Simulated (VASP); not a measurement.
# Self-consistent run: plain input against converged settings

Plain means here: the program's defaults. The error is the difference from a run with the tightest settings of the same material. Wanted: energy within 2 meV/atom.

| Material | Functional | Energy: error (meV/atom) | Worst error over its tolerance |
|---|---|---|---|
| BeS (Imm2) | PBEsol | 12.2 | 6.1 |
| BeSe (slab) | LDA | 6.8 | 3.4 |
| GeS (molecule in box) | RPBE | 10.3 | 5.2 |
| CdI₂ (P3m1) | vdW-DF2 | 7.5 | 3.8 |
| Si (Imma) | PBE | 104.1 | 52 |
| Zr (I4/mmm) | LDA | 34.8 | 17 |

6 of the 6 plain inputs miss the tolerance; the largest miss is Si (Imma), at 52 times it.

## A tuned input: Si (Imma), self-consistent run

PBE; PAW potentials Si (PBE set).

INCAR:
```
GGA = PE
ISMEAR = 0
SIGMA = 0.03
LWAVE = F
LCHARG = F
ISIF = 2
PREC = SingleN
LASPH = F
LREAL = F
ALGO = Normal
EDIFF = 0.001
NELM = 120
GGA_COMPAT = F
ENCUT = 370
EFERMI = MIDGAP
NBANDS = 5
```

KPOINTS:
```
Automatic mesh
0
Gamma
  11 11 11
  0 0 0
```

POSCAR:
```
Si
1.0
    0.0000000000      2.7218511865      2.7490696984
    2.7218511865      0.0000000000      2.7490696984
    2.7218511865      2.7218511865      0.0000000000
Si
2
Direct
    0.5000000000      0.5000000000      0.5000000000
    0.7573479400      0.7573479400      0.7426520600
```

Commands:
```
cat potpaw_PBE.64/Si/POTCAR > POTCAR
mpirun -np 1 vasp_std > vasp.out
```

Wall time of the runs: PBEsol relaxation (2 atoms), 8.3 min; PBE relaxation (2 atoms), 14 min; RPBE relaxation (2 atoms), 17 min; LDA relaxation (8 atoms), 40 min; vdW-DF2 relaxation (3 atoms), 52 min; LDA relaxation with spin-orbit coupling, 54 min. They ran on one MPI rank of Intel Xeon 6975P-C (Granite Rapids) or Intel Xeon Platinum 8259CL (Skylake/Cascade Lake). Each time covers all that its run computed. The hosts were shared with other jobs.
